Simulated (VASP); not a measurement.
# BP in VASP: relaxing the cell with several functionals, part 2 of 2

VASP 6.6.1, plane waves, PAW.

## (4) Relaxing with LDA

INCAR reads:

```
ENCUT = 600.000000
SIGMA = 0.020000
EDIFF = 1.00e-07
EDIFFG = -5.00e-03
GGA = CA
PREC = Accurate
IBRION = 2
ISIF = 3
ISMEAR = -1
NBANDS = 11
NELM = 120
NSW = 40
LASPH = .TRUE.
LCHARG = .FALSE.
LWAVE = .FALSE.
LREAL = .FALSE.
```

KPOINTS reads:

```
KPOINTS created by Atomic Simulation Environment
0
Gamma
8 8 8
0 0 0
```

POSCAR reads:

```
B  P
 1.0000000000000000
     0.0000000000000000    2.2741914318496281    2.2741914318496281
     2.2741914318496281    0.0000000000000000    2.2741914318496281
     2.2741914318496281    2.2741914318496281    0.0000000000000000
 B   P
   1   1
Cartesian
  0.0000000000000000  0.0000000000000000  0.0000000000000000
  1.1370957159248141  1.1370957159248141  1.1370957159248141
```

The run uses the recommended LDA PAW datasets (8 valence electrons a neutral cell).

OSZICAR:

```text
N       E                     dE             d eps       ncg     rms          rms(c)
DAV:   1     0.992539611748E+01    0.99254E+01   -0.43869E+03   638   0.731E+02
DAV:   2    -0.144916352470E+02   -0.24417E+02   -0.23239E+02   831   0.117E+02
DAV:   3    -0.151882738042E+02   -0.69664E+00   -0.69474E+00   821   0.172E+01
DAV:   4    -0.151911976860E+02   -0.29239E-02   -0.29236E-02   719   0.128E+00
DAV:   5    -0.151912136307E+02   -0.15945E-04   -0.15945E-04   789   0.969E-02    0.726E+00
DAV:   6    -0.145037279776E+02    0.68749E+00   -0.15864E+00   713   0.537E+00    0.382E+00
DAV:   7    -0.143936286400E+02    0.11010E+00   -0.24336E-01   791   0.248E+00    0.127E+00
DAV:   8    -0.143809519679E+02    0.12677E-01   -0.30931E-02   745   0.940E-01    0.215E-01
DAV:   9    -0.143809894642E+02   -0.37496E-04   -0.81111E-04   719   0.197E-01    0.150E-01
DAV:  10    -0.143809860659E+02    0.33984E-05   -0.12873E-04   674   0.650E-02    0.335E-02
DAV:  11    -0.143809883817E+02   -0.23158E-05   -0.77037E-06   785   0.139E-02    0.388E-02
DAV:  12    -0.143809878815E+02    0.50017E-06   -0.26986E-06   730   0.677E-03    0.124E-02
DAV:  13    -0.143809878895E+02   -0.79501E-08   -0.97272E-08   391   0.194E-03
   1 F= -.14380988E+02 E0= -.14380988E+02  d E =-.143810E+02
       N       E                     dE             d eps       ncg     rms          rms(c)
DAV:   1    -0.144325395732E+02   -0.51552E-01   -0.12800E+00   701   0.710E+00    0.133E+00
DAV:   2    -0.143987027387E+02    0.33837E-01   -0.70514E-02   732   0.138E+00    0.874E-01
DAV:   3    -0.143892404264E+02    0.94623E-02   -0.18903E-02   703   0.635E-01    0.184E-01
DAV:   4    -0.143886181812E+02    0.62225E-03   -0.63932E-04   737   0.153E-01    0.174E-01
DAV:   5    -0.143884610529E+02    0.15713E-03   -0.16602E-04   719   0.722E-02    0.818E-02
DAV:   6    -0.143884574249E+02    0.36281E-05   -0.62167E-06   731   0.164E-02    0.115E-02
DAV:   7    -0.143884573719E+02    0.52917E-07   -0.27118E-07   600   0.286E-03
   2 F= -.14388457E+02 E0= -.14388457E+02  d E =-.746948E-02
       N       E                     dE             d eps       ncg     rms          rms(c)
DAV:   1    -0.144075089284E+02   -0.19052E-01   -0.23086E-01   707   0.295E+00    0.572E-01
DAV:   2    -0.144011861741E+02    0.63228E-02   -0.13392E-02   726   0.592E-01    0.358E-01
DAV:   3    -0.143994979189E+02    0.16883E-02   -0.32983E-03   724   0.267E-01    0.653E-02
DAV:   4    -0.143993674909E+02    0.13043E-03   -0.13972E-04   728   0.695E-02    0.621E-02
DAV:   5    -0.143993425661E+02    0.24925E-04   -0.25094E-05   719   0.284E-02    0.325E-02
DAV:   6    -0.143993418861E+02    0.67992E-06   -0.10168E-06   725   0.634E-03    0.343E-03
DAV:   7    -0.143993418825E+02    0.35963E-08   -0.42604E-08   382   0.112E-03
   3 F= -.14399342E+02 E0= -.14399342E+02  d E =-.183540E-01
```

From OUTCAR:

```text
k-points           NKPTS =     29   k-points in BZ     NKDIM =     29   number of bands    NBANDS=     11

   NELECT =       8.0000    total number of electrons

   dimension x,y,z NGX =    28 NGY =   28 NGZ =   28
   dimension x,y,z NGXF=    56 NGYF=   56 NGZF=   56

  energy-cutoff  :      600.00
  volume of cell :       22.63
      direct lattice vectors                 reciprocal lattice vectors
    -0.000000000  2.244974732  2.244974732    -0.222719656  0.222719656  0.222719656
     2.244974732  0.000000000  2.244974732     0.222719656 -0.222719656  0.222719656
     2.244974732  2.244974732  0.000000000     0.222719656  0.222719656 -0.222719656

 k-points in reciprocal lattice and weights: KPOINTS created by Atomic Simulation Env
   0.00000000  0.00000000  0.00000000       0.002
   0.12500000  0.00000000  0.00000000       0.016
   0.25000000  0.00000000  0.00000000       0.016
   0.37500000  0.00000000  0.00000000       0.016
   0.50000000  0.00000000  0.00000000       0.008
   0.12500000  0.12500000  0.00000000       0.012
   0.25000000  0.12500000  0.00000000       0.047
   0.37500000  0.12500000  0.00000000       0.047
[... 21 more k-points ...]

 E-fermi :   8.1645

 k-point     1 :       0.0000    0.0000    0.0000
  band No.  band energies     occupation
      1      -7.8827      2.00000
      2       7.7916      2.00000
      3       7.7916      2.00000
      4       7.7916      2.00000
      5      11.2208      0.00000
      6      11.2208      0.00000
      7      11.2208      0.00000
      8      15.6522      0.00000
      9      19.2755      0.00000
     10      20.0672      0.00000
     11      20.0672      0.00000

 k-point     2 :       0.1250    0.0000    0.0000
  band No.  band energies     occupation
      1      -7.5945      2.00000
      2       5.9170      2.00000
      3       7.3536      2.00000
      4       7.3536      2.00000
      5      11.7906      0.00000
      6      11.8254      0.00000
      7      11.8254      0.00000
      8      16.3597      0.00000
      9      19.0912      0.00000
     10      19.0912      0.00000
     11      20.1279      0.00000

 k-point     3 :       0.2500    0.0000    0.0000
  band No.  band energies     occupation
      1      -6.7477      2.00000
      2       2.8737      2.00000
      3       6.6529      2.00000
      4       6.6529      2.00000
      5      11.9311      0.00000
      6      12.5930      0.00000
      7      12.5930      0.00000
      8      17.5698      0.00000
      9      18.8163      0.00000
     10      18.8163      0.00000
     11      20.8976      0.00000

 k-point     4 :       0.3750    0.0000    0.0000
  band No.  band energies     occupation
      1      -5.4425      2.00000
      2       0.0814      2.00000
      3       6.1699      2.00000
      4       6.1699      2.00000
      5      11.8223      0.00000
      6      12.6158      0.00000
      7      12.6158      0.00000
      8      17.9081      0.00000
      9      20.5290      0.00000
     10      20.5290      0.00000
     11      21.7406      0.00000

 k-point     5 :       0.5000    0.0000    0.0000
  band No.  band energies     occupation
      1      -4.4283      2.00000
      2      -1.4471      2.00000
      3       6.0050      2.00000
      4       6.0050      2.00000
      5      11.7674      0.00000
      6      12.4939      0.00000
      7      12.4939      0.00000
      8      17.8272      0.00000
      9      22.5757      0.00000
     10      22.5757      0.00000
     11      22.6509      0.00000

 k-point     6 :       0.1250    0.1250    0.0000
  band No.  band energies     occupation
      1      -7.4982      2.00000
      2       6.5802      2.00000
      3       6.5802      2.00000
      4       6.6522      2.00000
      5      10.5576      0.00000
      6      12.8497      0.00000
      7      12.8497      0.00000
      8      15.6462      0.00000
      9      18.3775      0.00000
     10      20.4815      0.00000
     11      20.4900      0.00000

[... the tables of k-points 7 to 29 left out ...]

  Total       -0.0031249     -0.0031249     -0.0031249     -0.0000000      0.0000000      0.0000000
  in kB       -0.2212479     -0.2212479     -0.2212479     -0.0000000      0.0000000      0.0000000
  external PRESSURE =      -0.2212479 kB  Pullay stress =       0.0000000 kB

 POSITION                                       TOTAL-FORCE (eV/Angst)
 -----------------------------------------------------------------------------------
      0.00000      0.00000      0.00000        -0.000000     -0.000000     -0.000000
      1.12249      1.12249      1.12249         0.000000      0.000000      0.000000
 -----------------------------------------------------------------------------------
    total drift:                               -0.000000     -0.000000     -0.000000

  FREE ENERGIE OF THE ION-ELECTRON SYSTEM (eV)
  ---------------------------------------------------
  free  energy   TOTEN  =       -14.3993418825 eV

  energy  without entropy=      -14.3993418825  energy(sigma->0) =      -14.39934188
```

CONTCAR

```
B  P
   1.00000000000000
    -0.0000000000000000    2.2449747318071758    2.2449747318071758
     2.2449747318071758    0.0000000000000000    2.2449747318071758
     2.2449747318071758    2.2449747318071758    0.0000000000000000
  B               P
     1     1
Direct
     0.0000000000000000    0.0000000000000000    0.0000000000000000
     0.2500000000000000    0.2500000000000000    0.2500000000000000

  0.00000000E+00  0.00000000E+00  0.00000000E+00
  0.00000000E+00  0.00000000E+00  0.00000000E+00
```

|  | before | after | change |
| --- | --- | --- | --- |
| a (Å) | 4.548 | 4.490 | -1.28 % |
| volume (Å³/atom) | 11.762 | 11.314 | -3.80 % |
| shortest distance (Å) | 1.970 | 1.944 | -1.28 % |
| space group | F-43m | F-43m | same |

## (5) Results

This closing draws on all 2 parts.

| level | a (Å) | volume (Å³/atom) | space group |
| --- | --- | --- | --- |
| r2SCAN | 4.532 | 11.637 | F-43m |
| PBEsol | 4.521 | 11.553 | F-43m |
| LDA | 4.490 | 11.314 | F-43m |

The r2SCAN run changed the volume by -1.1 % from its own start of 11.76 Å³/atom. LDA gives the smallest cell and r2SCAN the largest, 2.8 % apart in volume. A measured a is 4.5383 Å (100 K; “Thermal expansion coefficients of high thermal conducting BAs and BP materials”, 2019, arxiv:1906.04101); the misses are r2SCAN -0.1 %, PBEsol -0.4 %, LDA -1.1 %. 3 values of this kind are on record in papers (4.5383 to 4.53991 Å); this one was drawn at random.
